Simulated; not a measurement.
# Al3Os2: one candidate structure, part 2 of 2

Aim: relax Al3Os2 from this start, structure listed in a database for this formula (I4/mmm, No. 139), and see where it ends.

DFT PBE, scalar-relativistic, plane waves, PAW. The steps go on from the part before.

## 4. Full relaxation

input.yaml

```yaml
crystal:
  lattice:
    - [-1.5657699896, 1.5657699896, 7.1158796827]
    - [1.5657699896, -1.5657699896, 7.1158796827]
    - [1.5657699896, 1.5657699896, -7.1158796827]
  atoms:
    - { symbol: Al, position: [0.0, 0.0, 0.0] }
    - { symbol: Al, position: [0.1958713133, 0.1958713133, 0.0] }
    - { symbol: Al, position: [0.8041286867, 0.8041286867, 0.0] }
    - { symbol: Os, position: [0.3928523087, 0.3928523087, 0.0] }
    - { symbol: Os, position: [0.6071476913, 0.6071476913, 0.0] }
basis:
  ecutwfc: 420
kpoints:
  mp_grid: { grid: [16, 16, 16] }
hamiltonian:
  xc: pbe
scf:
  occupations: { method: gaussian, width: 0.1 }
output:
  forces: true
  stress: true
  eigenvalues: true
relax:
  adjacent_minimum: "off"
  f_tol: 0.01
  max_steps: 80
  cell: { stress_tol: 0.05 }
```

Command:

```bash
$ dft run input.yaml --threads 1 --pin off --max-ram 2560MiB --backend cpu --events-out ev --progress --plain --runs-dir out
```

What it wrote:

```text
Warning: RAYON_NUM_THREADS=1 ignored (pool sized by the plan → 1); use --threads N
basis.fft_grid_basis auto: the FFT boxes are laid along the combinations [[1, 0, 1], [0, 1, 1], [0, 0, 1]] of the cell's own vectors, 3.132, 3.132 and 7.452 Å long. The dense box has 24×24×50 points. Along the cell's own vectors, as sized, it would have 50×50×50, 4.34 times as many. Of the 16 symmetry operations that the crystal satisfies within crystal.symmetry.tolerance (time reversal apart; of a slab, those that keep its plane) the dense box along the cell's own vectors carries 16, and the one as laid loses 12 of those. basis.fft_grid_basis: typed keeps the cell's own vectors: state it where this run's energies or levels are differenced outside the engine with another run's, or held beside a run that keeps those vectors.
Engine: dft, aarch64-unknown-linux-gnu
Pseudopotentials: kind: paw
Pseudopotential: Al, paw, valence charge 3, recommended cutoff 420 eV (normal), Al.paw
Pseudopotential: Os, paw, valence charge 16, recommended cutoff 420 eV (normal), Os.paw
Functional definition: PBE
  parameter kappa = 0.804
  parameter beta = 0.06672455060314922
  exchange = pbe_x(kappa = kappa, mu = beta*pi^2/3)
  correlation = pbe_c(beta = beta)
Crystal: 5 atoms, lattice volume = 69.782 Å³
Basis set: ecut = 420 eV, 1395 PW (Γ), FFT grids on a1+a3, a2+a3, a3, exchange–correlation on 48×48×100 points (8 copies of the dense FFT grid, shifted against one another)
Bands: 26, of which v1, the nominal top of the filled ones, is band 21 counted from 1 (20 counted from 0)
Symmetry: 16 space group operations
Space group: I4/mmm (ITA 139), of the structure as read, at distance tolerance 4.1e-5 Å
k-points: 349 of 4096
Non-local potential: Al, projectors of the file, l = 0: 2, l = 1: 2, l = 2: 1
Non-local potential: Os, projectors of the file, l = 0: 3, l = 1: 2, l = 2: 2, l = 3: 1
PAW form: soft (Blöchl's): semilocal exchange-correlation on the pseudo side does not see the compensation charge
PAW one-centre angular grid: Al, 110 points (default); XC on 64 Gauss nodes
PAW one-centre angular grid: Os, 590 points (default); XC on 64 Gauss nodes
Initial density: superposition of atomic densities (neutral atoms: chi_scale 0, normalization atom), corrected by the library's trained network
Initial wavefunctions: pseudopotential atomic-orbital guess
Functional: x = pbe(κ = 0.804, μ = 0.2195149727645171), c = pbe(β = 0.06672455060314922)
SCF iter   1: F=—  HF=-24383.954332 eV  |F-HF|=—  |Δ(HF+E_count)|=         —  Δρ=5.13e-3  dr2=3.47e-2  ethr=1.77e-3  ⟨swp⟩=6.5  Hψ=42552  notcnv=0
preconditioner: auto → Kerker (q_TF=auto, 2.497 Å⁻¹)  [metal: Δε(μ)=0.002 eV  Ē_g=6.861 eV  σ=0.100 eV  W_gap=0.01  n_scr=20 (ndim 8)  ℏωp=22.2 eV  f_vac=0.000  D(μ)=1.69/eV (n_scr^D=12)]
SCF iter   2: F=—  HF=-24383.949930 eV  |F-HF|=—  |Δ(HF+E_count)|=   4.40e-3  Δρ=2.67e-3  dr2=1.16e-2  ethr=8.47e-5  ⟨swp⟩=1.0  Hψ=11866  notcnv=0  defer=1
SCF iter   3: F=—  HF=-24383.947988 eV  |F-HF|=—  |Δ(HF+E_count)|=   1.94e-3  Δρ=4.13e-4  dr2=3.70e-4  ethr=2.83e-5  ⟨swp⟩=2.0  Hψ=12095  notcnv=0  defer=1
SCF iter   4: F=—  HF=-24383.947923 eV  |F-HF|=—  |Δ(HF+E_count)|=   6.50e-5  Δρ=9.79e-5  dr2=1.48e-5  ethr=9.04e-7  ⟨swp⟩=2.1  Hψ=11901  notcnv=0  defer=1
SCF iter   5: F=—  HF=-24383.947861 eV  |F-HF|=—  |Δ(HF+E_count)|=   6.17e-5  Δρ=2.01e-5  dr2=3.71e-7  ethr=3.62e-8  ⟨swp⟩=2.1  Hψ=12488  notcnv=0  defer=1
SCF iter   6: F=-24383.947861 eV  HF=-24383.947861 eV  |F-HF|=8.17e-9  |Δ(HF+E_count)|=   9.31e-8  Δρ=3.72e-6  dr2=1.26e-8  ethr=2.44e-10  ⟨swp⟩=8.1  Hψ=39036  notcnv=0
SCF 1 converged in 6 iterations: F = -24383.947861 eV  dr2 = 1.26e-8
relax step   1: F+E_penalty+E_count = -24383.94786129 eV  Δ(F+E_penalty+E_count) = +0.000e0 eV  max|allowed force component| = 7.557e-2 eV/Å  Δτ_max = 0.0000 Å  P = +0.024 GPa  Ω = 69.782 Å³  (6 SCF iters, dr2 threshold 1.00e-7 eV, accepted)
Crystal: 5 atoms, lattice volume = 69.721 Å³
Basis set: ecut = 420 eV, 1379 PW (Γ), FFT grids on a1+a3, a2+a3, a3, exchange–correlation on 48×48×100 points (8 copies of the dense FFT grid, shifted against one another)
Initial density: handed on by an earlier stage of this run
Initial wavefunctions: those handed on with the density
iter 1 solved again at ethr=2.36e-6 eV; its pass at ethr=3.10e-3 eV (dr2=9.70e-4 eV) is discarded
SCF iter   1: F=—  HF=-24383.948613 eV  |F-HF|=—  |Δ(HF+E_count)|=         —  Δρ=8.12e-4  dr2=1.01e-3  ethr=2.36e-6  ⟨swp⟩=2.2  Hψ=43956  notcnv=0
preconditioner: auto → Kerker (q_TF=auto, 2.497 Å⁻¹)  [metal: Δε(μ)=0.013 eV  Ē_g=6.867 eV  σ=0.100 eV  W_gap=0.07  n_scr=20 (ndim 8)  ℏωp=22.2 eV  f_vac=0.000  D(μ)=1.82/eV (n_scr^D=12)]
SCF iter   2: F=—  HF=-24383.948523 eV  |F-HF|=—  |Δ(HF+E_count)|=   9.05e-5  Δρ=4.60e-4  dr2=4.06e-4  ethr=2.36e-6  ⟨swp⟩=1.0  Hψ=9074  notcnv=0
SCF iter   3: F=—  HF=-24383.948455 eV  |F-HF|=—  |Δ(HF+E_count)|=   6.81e-5  Δρ=6.24e-5  dr2=1.19e-5  ethr=9.90e-7  ⟨swp⟩=2.3  Hψ=11806  notcnv=0
SCF iter   4: F=—  HF=-24383.948398 eV  |F-HF|=—  |Δ(HF+E_count)|=   5.69e-5  Δρ=2.30e-5  dr2=2.89e-7  ethr=2.90e-8  ⟨swp⟩=2.0  Hψ=12359  notcnv=0
iter 5 did not close the SCF: its close was put off for the readings that it lacked (scf_convergence_deferred on its scf_iter line)
SCF iter   5: F=-24383.948398 eV  HF=-24383.948398 eV  |F-HF|=7.22e-9  |Δ(HF+E_count)|=   6.49e-8  Δρ=4.42e-6  dr2=1.38e-8  ethr=7.06e-10  ⟨swp⟩=2.3  Hψ=13286  notcnv=0
SCF iter   6: F=-24383.948398 eV  HF=-24383.948398 eV  |F-HF|=8.69e-10  |Δ(HF+E_count)|=   4.67e-9  Δρ=8.66e-7  dr2=1.03e-9  ethr=3.36e-11  ⟨swp⟩=1.5  Hψ=24787  notcnv=0
SCF 2 converged in 6 iterations: F = -24383.948398 eV  dr2 = 1.03e-9
relax step   2: F+E_penalty+E_count = -24383.94839789 eV  Δ(F+E_penalty+E_count) = -5.366e-4 eV  max|allowed force component| = 2.296e-2 eV/Å  Δτ_max = 0.0056 Å  P = +0.079 GPa  Ω = 69.721 Å³  energy of the carried Pulay correction = +2.802e-5 eV  (6 SCF iters, dr2 threshold 3.60e-7 eV, accepted)
Crystal: 5 atoms, lattice volume = 69.759 Å³
iter 1 solved again at ethr=1.20e-7 eV; its pass at ethr=3.10e-3 eV (dr2=4.91e-5 eV) is discarded
SCF iter   1: F=—  HF=-24383.948551 eV  |F-HF|=—  |Δ(HF+E_count)|=         —  Δρ=1.99e-4  dr2=5.14e-5  ethr=1.20e-7  ⟨swp⟩=2.0  Hψ=43716  notcnv=0
preconditioner: auto → Kerker (q_TF=auto, 2.497 Å⁻¹)  [metal: Δε(μ)=0.003 eV  Ē_g=6.864 eV  σ=0.100 eV  W_gap=0.02  n_scr=20 (ndim 8)  ℏωp=22.2 eV  f_vac=0.000  D(μ)=1.81/eV (n_scr^D=12)]
SCF iter   2: F=—  HF=-24383.948493 eV  |F-HF|=—  |Δ(HF+E_count)|=   5.84e-5  Δρ=1.12e-4  dr2=2.10e-5  ethr=1.20e-7  ⟨swp⟩=1.0  Hψ=9074  notcnv=0
SCF iter   3: F=—  HF=-24383.948489 eV  |F-HF|=—  |Δ(HF+E_count)|=   3.60e-6  Δρ=1.46e-5  dr2=6.02e-7  ethr=5.12e-8  ⟨swp⟩=2.2  Hψ=11786  notcnv=0
iter 4 did not close the SCF: its close was put off for the readings that it lacked (scf_convergence_deferred on its scf_iter line)
SCF iter   4: F=-24383.948489 eV  HF=-24383.948489 eV  |F-HF|=8.08e-9  |Δ(HF+E_count)|=   1.55e-7  Δρ=5.29e-6  dr2=1.55e-8  ethr=1.47e-9  ⟨swp⟩=2.0  Hψ=12070  notcnv=0
iter 5 did not close the SCF: its close was put off for the readings that it lacked (scf_convergence_deferred on its scf_iter line)
SCF iter   5: F=-24383.948489 eV  HF=-24383.948489 eV  |F-HF|=4.73e-10  |Δ(HF+E_count)|=   3.87e-9  Δρ=1.19e-6  dr2=9.94e-10  ethr=3.77e-11  ⟨swp⟩=2.3  Hψ=13756  notcnv=0
SCF iter   6: F=-24383.948489 eV  HF=-24383.948489 eV  |F-HF|=4.00e-11  |Δ(HF+E_count)|=  2.80e-10  Δρ=2.29e-7  dr2=5.74e-11  ethr=2.43e-12  ⟨swp⟩=1.2  Hψ=23437  notcnv=0
SCF 3 converged in 6 iterations: F = -24383.948489 eV  dr2 = 5.74e-11
relax step   3: F+E_penalty+E_count = -24383.94848912 eV  Δ(F+E_penalty+E_count) = -9.123e-5 eV  max|allowed force component| = 1.125e-3 eV/Å  Δτ_max = 0.0013 Å  P = -0.002 GPa  Ω = 69.759 Å³  energy of the carried Pulay correction = +1.042e-5 eV  (6 SCF iters, dr2 threshold 7.52e-8 eV, accepted)
Initial wavefunctions: pseudopotential atomic-orbital guess (no wavefunctions were taken with the density)
iter 1 solved again at ethr=4.04e-8 eV; its pass at ethr=3.10e-3 eV (dr2=1.66e-5 eV) is discarded
SCF iter   1: F=—  HF=-24383.948534 eV  |F-HF|=—  |Δ(HF+E_count)|=         —  Δρ=1.27e-5  dr2=5.43e-9  ethr=4.04e-8  ⟨swp⟩=3.0  Hψ=65044  notcnv=0
SCF iter   2: F=—  HF=-24383.948481 eV  |F-HF|=—  |Δ(HF+E_count)|=   5.39e-5  Δρ=6.37e-6  dr2=1.23e-9  ethr=1.32e-11  ⟨swp⟩=3.0  Hψ=18704  notcnv=0
SCF iter   3: F=—  HF=-24383.948481 eV  |F-HF|=—  |Δ(HF+E_count)|=   4.02e-8  Δρ=2.84e-6  dr2=3.38e-10  ethr=3.00e-12  ⟨swp⟩=1.0  Hψ=9074  notcnv=0
iter 4 did not close the SCF: its close was put off for the readings that it lacked (scf_convergence_deferred on its scf_iter line)
SCF iter   4: F=-24383.948481 eV  HF=-24383.948481 eV  |F-HF|=1.09e-11  |Δ(HF+E_count)|=   9.85e-9  Δρ=1.32e-7  dr2=2.49e-11  ethr=1.00e-12  ⟨swp⟩=1.0  Hψ=9074  notcnv=0
iter 5 did not close the SCF: its close was put off for the readings that it lacked (scf_convergence_deferred on its scf_iter line)
SCF iter   5: F=-24383.948481 eV  HF=-24383.948481 eV  |F-HF|=3.64e-12  |Δ(HF+E_count)|=  3.64e-12  Δρ=6.79e-8  dr2=5.45e-12  ethr=1.00e-12  ⟨swp⟩=1.0  Hψ=9074  notcnv=0
iter 6 did not close the SCF: its close was put off for the readings that it lacked (scf_convergence_deferred on its scf_iter line)
SCF iter   6: F=-24383.948481 eV  HF=-24383.948481 eV  |F-HF|=1.09e-11  |Δ(HF+E_count)|=  7.28e-12  Δρ=2.50e-8  dr2=4.78e-13  ethr=1.00e-12  ⟨swp⟩=1.0  Hψ=9074  notcnv=0
iter 7 did not close the SCF: its close was put off for the readings that it lacked (scf_convergence_deferred on its scf_iter line)
SCF iter   7: F=-24383.948481 eV  HF=-24383.948481 eV  |F-HF|=0.00e0  |Δ(HF+E_count)|=  3.64e-12  Δρ=7.98e-9  dr2=4.57e-14  ethr=1.00e-12  ⟨swp⟩=1.0  Hψ=9074  notcnv=0
SCF iter   8: F=-24383.948481 eV  HF=-24383.948481 eV  |F-HF|=3.64e-12  |Δ(HF+E_count)|=  7.28e-12  Δρ=1.03e-9  dr2=6.34e-16  ethr=1.00e-12  ⟨swp⟩=1.0  Hψ=19544  notcnv=0
SCF 4 converged in 8 iterations: F = -24383.948481 eV  dr2 = 6.34e-16
relax step   4: F+E_penalty+E_count = -24383.94848058 eV  Δ(F+E_penalty+E_count) = +8.533e-6 eV  max|allowed force component| = 1.120e-3 eV/Å  Δτ_max = 0.0000 Å  P = -0.002 GPa  Ω = 69.759 Å³  stress off target by 5.80e-3 GPa  SCF on the basis re-selected at this cell (its energy is not comparable with the rows above)  (8 SCF iters)
basis re-selected at this cell: Δ(F+E_penalty+E_count) = +8.533e-6 eV, ΔP = -0.000 GPa vs the last step (what re-selecting the basis moved, of the pressure what is left beyond the Pulay correction that the steps carried, after the strain that the cell walked since its last selection, with what the two solves' SCF thresholds leave and, on support functions, any second-order correction that the steps lacked; it is no measure of the basis error at this ecutwfc). This SCF's stress stands 5.80e-3 GPa from its target on what of the cell is left free (relax.cell.stress_tol is 5.00e-2 GPa) and its largest allowed force component is 1.12e-3 eV/Å (relax.f_tol is 1.00e-2 eV/Å): within both
SCF converged after 8 iterations
Free energy (F): -24383.948481 eV
Harris-Foulkes:  -24383.948481 eV  (|F-HF|=3.64e-12)
Internal energy: -24383.939429 eV  (E = F + TS)
E sigma→0 (E₀):  -24383.943955 eV
Entropy (-TS):   -0.009051 eV (-1.810 meV/atom)
Fermi energy:    15.355275 eV
--- Per-component energies (eV) ---
  E_band       = -331.102418
  E_kinetic    = 1206.752092
  E_local      = -3038.752004  (includes V_loc(G=0)·N_el)
  E_nonlocal   = 26.015936
  E_hartree    = 1283.965335
  E_xc         = -657.333522
  E_vxc        = -661.103628  (∫ρ·V_xc dr)
  E_paw        = -19427.046338  (= ΣΔE_a)
  E_vpaw       = -431.945341  (= ΣTr[D̂ρ^β])
  E_aug_tail   = -0.000143  (compensation charges beyond the density's cutoff)
  E_ewald      = -3777.540784
  E_smearing   = -0.009051  (= −TS)
  E_closure    = -0.000000  (closes the sum)
  Σ components = -24383.948481   (vs F -24383.948481, Δ=0.00e0)
--- Forces (eV/Å), atoms counted from 1 ---
  atom   1  Al     0.00000000     0.00000000     0.00000000
  atom   2  Al     0.00000000    -0.00000000     0.00016441
  atom   3  Al    -0.00000000     0.00000000    -0.00016441
  atom   4  Os     0.00000000     0.00000000    -0.00112041
  atom   5  Os    -0.00000000     0.00000000     0.00112041
  max |Σ_I F_I| component: 2.60e-18 eV/Å
--- Stress (GPa, compression-positive) ---
       -0.005797       0.000000       0.000000
        0.000000      -0.005797      -0.000000
        0.000000      -0.000000       0.004182
  P = ⅓ Tr σ = -0.0025 GPa (-0.025 kbar)
--- Band table (eV; the first three rows and the last of 349) ---
  k-point 0: bands = ["-69.7566", "-69.7533", "-29.2314", "-29.2258", "-29.2258", "-29.2183", "-29.2183", "-29.1406", "4.4302", "7.2960", "7.7901", "11.4239", "11.6812", "11.9660", "13.8985", "13.9908", "13.9908", "14.5585", "14.5585", "15.3553", "15.5400", "18.6627", "20.2281", "20.6126", "20.6126", "20.8092"]
  k-point 1: bands = ["-69.7562", "-69.7530", "-29.2308", "-29.2304", "-29.2302", "-29.2231", "-29.2229", "-29.1397", "4.5692", "7.4522", "7.8637", "11.4805", "11.7315", "12.0031", "13.8531", "13.8646", "14.0321", "14.4285", "14.4355", "15.1203", "15.3422", "18.9027", "19.9961", "20.2369", "20.3043", "20.6249"]
  k-point 2: bands = ["-69.7553", "-69.7520", "-29.2448", "-29.2436", "-29.2368", "-29.2359", "-29.2270", "-29.1371", "4.9790", "7.9075", "8.0788", "11.6420", "11.8754", "12.0868", "13.5000", "13.7566", "14.1092", "14.1156", "14.1269", "14.5181", "14.8317", "19.2983", "19.3302", "20.0285", "20.0332", "20.3574"]
  k-point 348: bands = ["-69.7565", "-69.7533", "-29.2298", "-29.2259", "-29.2259", "-29.2183", "-29.2183", "-29.1421", "5.0939", "5.4807", "9.6380", "11.0551", "11.5708", "12.1010", "13.3311", "13.6976", "13.6976", "15.0603", "15.0603", "15.3805", "15.5132", "18.0338", "19.1656", "19.1656", "20.8161", "22.5361"]
--- Relaxed structure (3 steps of the walk, 3 accepted, 1 SCFs on fresh bases) ---
  F+E_penalty+E_count = -24383.94848058 eV   max|allowed force component| = 1.120e-3 eV/Å   (the final SCF, on the basis selected at the relaxed cell)
  cell:  # Å, volume = 69.7595 Å³
    - [-1.5643952785935933, 1.5643952785935933, 7.126070485214483]
    - [1.5643952785935933, -1.5643952785935933, 7.126070485214483]
    - [1.5643952785935933, 1.5643952785935933, -7.126070485214483]
  atoms:
    - { symbol: Al, position: [2.1330926170238054e-20, 2.1330926170238054e-20, 8.168108101378118e-37] }
    - { symbol: Al, position: [0.19600443861873457, 0.19600443861873457, -3.643596697862047e-38] }
    - { symbol: Al, position: [0.8039955613812655, 0.8039955613812655, -3.2714967106512085e-36] }
    - { symbol: Os, position: [0.3931544367542068, 0.3931544367542068, -2.4555176295047108e-36] }
    - { symbol: Os, position: [0.6068455632457934, 0.6068455632457934, -2.534084363114731e-36] }
```

It took 2.1 min on 1 thread of Arm Neoverse V1, shared host; peak memory 0.71 GiB.

The steps of the relaxation:

| step | energy from step 1 (eV/cell) | largest force component (eV/Å) | pressure (GPa) | volume (Å³) |
| --- | --- | --- | --- | --- |
| 1 | 0.0000 | 0.0756 | 0.02 | 69.78 |
| 2 | -0.0005 | 0.0230 | 0.08 | 69.72 |
| 3 | -0.0006 | 0.0011 | 0.00 | 69.76 |
| 4 | -0.0006 | 0.0011 | 0.00 | 69.76 |

Step 1 is the start. Step 4 repeats the geometry before it on a plane-wave basis chosen anew for that cell, so its energy need not be comparable with the rows above.

Lengths and angles in the start's conventional setting:

|  | before | after | change |
| --- | --- | --- | --- |
| a (Å) | 3.132 | 3.129 | -0.1 % |
| b (Å) | 3.132 | 3.129 | -0.1 % |
| c (Å) | 14.232 | 14.252 | +0.1 % |
| volume (Å³/atom) | 13.96 | 13.95 | 0.0 % |
| shortest distance (Å) | 2.549 | 2.551 | +0.1 % |
| space group (0.01 Å) | I4/mmm | I4/mmm | same |

The run keeps the 16 symmetry operations of the start, so it could not have lowered the symmetry.

## 5. Changing settings: occupations.method methfessel_paxton, occupations.width 0.15

input.yaml, as its differences from that of step 4:

```diff
@@ -18,7 +18,7 @@
 scf:
-  occupations: { method: gaussian, width: 0.1 }
+  occupations: { method: methfessel_paxton, width: 0.15 }
 output:
   forces: true
+  eigenvalues: true
   stress: true
-  eigenvalues: true
 relax:
```

Command:

```bash
$ dft run input.yaml --threads 1 --pin off --max-ram 2560MiB --backend cpu --events-out ev --progress --plain --runs-dir out
```

What it wrote, shortened:

```text
Warning: RAYON_NUM_THREADS=1 ignored (pool sized by the plan → 1); use --threads N
[...]
[... 4 set-up lines as earlier in the session ...]
[...]
Crystal: 5 atoms, lattice volume = 69.782 Å³
Basis set: ecut = 420 eV, 1395 PW (Γ), FFT grids on a1+a3, a2+a3, a3, exchange–correlation on 48×48×100 points (8 copies of the dense FFT grid, shifted against one another)
Bands: 26, of which v1, the nominal top of the filled ones, is band 21 counted from 1 (20 counted from 0)
[... 2 set-up lines as earlier in the session ...]
k-points: 349 of 4096
[...]
  P = ⅓ Tr σ = -0.0014 GPa (-0.014 kbar)
--- Band table (eV; the first three rows and the last of 349) ---
[... band rows left out ...]
[...]
--- Relaxed structure (3 steps of the walk, 3 accepted, 1 SCFs on fresh bases) ---
  F+E_penalty+E_count = -24383.94383665 eV   max|allowed force component| = 1.087e-3 eV/Å   (the final SCF, on the basis selected at the relaxed cell)
  cell:  # Å, volume = 69.7555 Å³
    - [-1.5644876179313283, 1.5644876179313283, 7.124828138293174]
    - [1.5644876179313283, -1.5644876179313283, 7.124828138293174]
    - [1.5644876179313283, 1.5644876179313283, -7.124828138293174]
  atoms:
    - { symbol: Al, position: [2.437820133741491e-20, 2.4378201337414913e-20, 3.843815577119113e-36] }
    - { symbol: Al, position: [0.19600355461130858, 0.19600355461130858, -1.629791922266332e-36] }
    - { symbol: Al, position: [0.8039964453886914, 0.8039964453886914, -4.3762245167586486e-36] }
    - { symbol: Os, position: [0.39310334132457947, 0.39310334132457947, 5.831782442250047e-37] }
    - { symbol: Os, position: [0.6068966586754205, 0.6068966586754205, -3.4299437043142813e-37] }
```

Wall time 2 min (1 thread of Arm Neoverse V1, shared host); peak memory 0.71 GiB.

```csv
run,ending,energy change,pressure (GPa),gap (eV),force (eV/Å),cycles,time
step 4,converged,0,0.0,0.00,0.00,-,2.1 min
variant,converged,0.0 meV/atom (σ→0),0.0,0.00,0.00,20,2 min
```

Changing the smearing leaves the energy as it was (0.0 meV/atom).

## 6. Results

What follows sums up all 2 parts. Changes of volume or cell count from the first structure of part 1.

Formation energies count from the elements, computed with the same settings in runs not shown here.

| quantity | value |
| --- | --- |
| cell (conventional) | a = 3.129 Å, b = 3.129 Å, c = 14.252 Å, α = 90.00°, β = 90.00°, γ = 90.00° |
| space group | I4/mmm (No. 139) |
| volume | 13.95 Å³/atom |
| gap on the mesh | none (metal) |
| formation energy from the elements | -0.468 eV/atom |

What this shows: The space group stayed I4/mmm, and from the first guess the volume went from 13.66 to 13.95 Å³/atom. With -0.47 eV/atom it lies under the elements, which doesn't yet make it stable against other compounds of them. Spin-orbit coupling is left out for Os.
